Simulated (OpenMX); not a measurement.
The system is NbRu.

```xyz
2
Lattice="3.0000 0.0000 0.0000 0.0000 3.0000 0.0000 0.0000 0.0000 3.3800" Properties=species:S:1:pos:R:3 pbc="T T T"
Ru    1.5000    1.5000    1.6900
Nb    0.0000    0.0000    0.0000
```

```yaml
Program: OpenMX 3.8.5
Task: single point
Functional: PBE
Potentials_or_basis: OpenMX 2013 PBE set, Ru7.0-s3p2d2, Nb7.0-s3p2d2, grid cutoff 400 Ry
k_mesh: 9 × 9 × 9
Occupations: fermi-dirac, width 0.05 eV
Spin: no spin polarisation
```

On this cell: pressure 19.1 GPa; largest force under 0.003 eV/Å; band gap on the k mesh none (metal or under the smearing width).

The same run follows on a disturbed copy (atoms moved at random, drawn with an rms of 0.05 Å):

```
Ru Nb
1.0
     3.00000    0.00000    0.00000
     0.00000    3.00000    0.00000
     0.00000    0.00000    3.38000
Ru Nb
1 1
Direct
  0.49761 0.51163 0.51026
  0.98821 0.99685 0.99057
```

Problem. What changes?

Solution. The energy (extrapolated to zero smearing) moves by +12.8 meV/atom; pressure 19.8 GPa; largest force 0.551 eV/Å; band gap on the k mesh none (metal or under the smearing width).

Forces on the atoms (eV/Å):
```
Ru  -0.174 -0.273 -0.440
Nb   0.177  0.275  0.444
```

Caveats: the basis of atomic orbitals isn't converged, which shifts pressures, moduli and gaps; so large a pressure means that the cell lies far from this level's equilibrium, or that cutoff or potentials fall short (some runs).

Cost: two timed runs behind this (PBE single point; inputs of 2 atoms) needed 2.1 min of wall time each, on one thread of Arm Neoverse V1. Launch command: `openmx NbRu.dat -nt 1 > NbRu.std`. The hosts were shared with other jobs.
